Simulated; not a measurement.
# ZrIr: the change of pressure with volume scale

Periodic Kohn-Sham DFT of a crystal at fixed atoms, scaled to volume_scale times the given cell; pressure positive in compression, energy less spherical unpolarised free atoms, largest_vzz the field gradient of largest size among the nuclei. The results are calculated, by an electronic-structure code.

The cell before it is scaled or strained (space group Pm-3m, No. 221):
```
CELL_PARAMETERS angstrom
3.31800 0.00000 0.00000
0.00000 3.31800 0.00000
0.00000 0.00000 3.31800
ATOMIC_POSITIONS crystal
Zr 0.50000 0.50000 0.50000
Ir 0.00000 0.00000 0.00000
```

Settings of every row: method frozen-core PAW; functional PBEsol; relativity scalar; k mesh 10x10x10; filling fermi-dirac; smearing width 0.05 eV; wave cutoff 420 eV; paw set soft_2.

Atom start moment: 0 on all atoms.

Limits: PAW files made with PBE; no spin-orbit coupling on heavy atoms.

| row | volume scale | V (Å³/atom) | pressure (GPa) |
| --- | --- | --- | --- |
| 1 | 0.94 | 17.168 | 3.454 |
| 2 | 0.96 | 17.534 | ? |
| 3 | 0.98 | 17.899 | -5.021 |
| 4 | 0.99 | 18.081 | -6.863 |
| 5 | 1 | 18.264 | -8.603 |
| 6 | 1.01 | 18.447 | -10.248 |
| 7 | 1.02 | 18.629 | -11.803 |
| 8 | 1.04 | 18.995 | -14.663 |
| 9 | 1.06 | 19.36 | -17.22 |

Question: what pressure should row 2 give?

Worked fit of pressure. Take u = (V_r/V)^(2/3) − 1 with V_r = 18.355 Å³ an atom, which is twice the finite (Eulerian) strain; such expansions in the strain, on which the Birch-Murnaghan equation of state is built, carry the rest volume and the bulk modulus. The shown rows have u = 0.04558, 0.01691, 0.01008, 0.00332, -0.00333, -0.00983, -0.02259, -0.03491. Least squares give pressure = −9.4352 + 248.732 × u + 745.12 × u² GPa; a straight line predicts inner rows, each left out in turn, worse (root mean square 0.39 against 0.0098 GPa). The rows lie off it by 0.004, -0.005, -0.011, -0.002, 0.007, 0.005, 0.011, -0.010 (root mean square 0.0076 GPa). The pressure vanishes at u = 0.0344, or V = 17.45 Å³ an atom, and there the bulk modulus at fixed shape and fractions is B = −V dP/dV = (2/3)(1 + u) dP/du = 207 GPa. The withheld row has u = 0.03098, so the fit gives −9.4352 + 248.732 × (0.03098) + 745.12 × (0.03098)² = -1.014 GPa.

The calculation gave -1.017 GPa. The fit lies 0.003 GPa (0.015 % of the column's range) above it; its largest miss of a shown row is 0.011 GPa.

Time and hardware: 9 timed runs behind this (inputs of 2 atoms) took 3.4 to 14 s of wall time each (median 4.3 s), on one thread of Arm Neoverse V2 or Intel Xeon Platinum 8488C (Sapphire Rapids). Launch command: `dft run input.yaml --threads 1 --pin off --max-ram 3072MiB --backend cpu --events-out ev --progress --plain --runs-dir out`. The hosts were shared with other jobs. The program was a development build.
